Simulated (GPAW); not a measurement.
Set up this calculation in GPAW 26.7.0, as an ASE script.

- Task: G0W0 quasiparticle levels
- Functional: RPBE
- Potentials or basis: the program's PAW data sets (release 1.2.1) made for this functional
- Cutoff: 550 eV
- Basis: pw
- k mesh: 4 × 4 × 4
- Occupations: fermi-dirac, width 0.001 eV
- Spin: no spin polarisation
- Response ecut: 100 eV
- Frequency: ppa
- Extrapolate: yes
- Qp bands: 2
- Maxiter: 150
- Integrate gamma: WS
- Vertex: none
- All k: no
- Response bands: 94

Crystal: BaO.

```xyz
2
Lattice="0.0000 2.7500 2.7500 2.7500 0.0000 2.7500 2.7500 2.7500 0.0000" Properties=species:S:1:pos:R:3 pbc="T T T"
Ba    0.0000    0.0000    0.0000
O     2.7500    2.7500    2.7500
```

One way to write it, as run:

run.py

```python
import json
import numpy as np
from ase import Atoms
from ase.dft.bandgap import bandgap
from ase.io import write
from gpaw import GPAW, PW
from gpaw.response.g0w0 import G0W0

atoms = Atoms(['Ba', 'O'],
              cell=[[0.0, 2.75, 2.75],
                    [2.75, 0.0, 2.75],
                    [2.75, 2.75, 0.0]],
              scaled_positions=[[0.0, 0.0, 0.0],
                                [0.5, 0.5, 0.5]],
              pbc=True)

calc = GPAW(mode=PW(550),
            xc='RPBE',
            kpts={'size': (4, 4, 4), 'gamma': True},
            occupations={'name': 'fermi-dirac', 'width': 0.001},
            nbands=16,
            convergence={'density': 1e-06},
            maxiter=150,
            txt='gpaw.txt')
atoms.calc = calc
energy = atoms.get_potential_energy()
calc.write('gs.gpw')
write('result.traj', atoms)
print(f'Energy: {energy:.6f} eV')
print('Fermi level:', round(calc.get_fermi_level(), 4), 'eV')
print(f'Gap: {bandgap(calc)[0]:.4f} eV, direct: {bandgap(calc, direct=True)[0]:.4f} eV')

calc.diagonalize_full_hamiltonian(nbands=98)
calc.write('full.gpw', mode='all')

ibz = calc.get_ibz_k_points()
gap, vbm, cbm = bandgap(calc, output=None)
gap, direct, _ = bandgap(calc, direct=True, output=None)
gamma = int(np.abs(ibz).sum(1).argmin())
kpts = sorted({gamma, vbm[1], cbm[1], direct[1]})
gw = G0W0(calc='full.gpw',
          filename='gw',
          ecut=100,
          ecut_extrapolation=True,
          relbands=(-2, 2),
          kpts=kpts,
          integrate_gamma='WS',
          ppa=True)
gw.calculate()
results = {mode: {key: np.asarray(r[key]).tolist() for key in ['f', 'eps', 'vxc', 'exx', 'sigma', 'Z', 'qp', 'sigma_eskn']}
           for mode, r in gw.all_results.items()}
json.dump({'kpts': ibz[kpts].tolist(), 'results': results}, open('gw.json', 'w'))
for mode, r in results.items():
    f, qp = np.array(r['f']), np.array(r['qp'])
    print(mode, 'quasiparticle energies (eV):')
    print(qp.round(3))
    print(mode, 'gap:', round(qp[f < 0.5].min() - qp[f > 0.5].max(), 4), 'eV')
```

Potentials or basis: the program's PAW data sets (release 1.2.1) made for this functional, pw.

Command:

```bash
$ OMP_NUM_THREADS=1 python run.py
```

It gave:

```
Band gap on the k mesh, mean-field level : 2.04 eV, direct
Quasiparticle gap                        : 3.02 eV
Least direct quasiparticle gap           : 3.02 eV
```

Caveat: the k mesh is coarse (spacing up to 0.49 Å⁻¹), so the values aren't converged; the extrapolation in the response cutoff is poor; the quasiparticle gap is taken among the few k points that were corrected; the long-wavelength limit can be off by a per cent or two; spin-orbit coupling is left out, which moves the levels of the heavy elements.

Wall time 2.3 min on 1 thread of Arm Neoverse V1, on a shared host, peak memory 0.41 GiB.
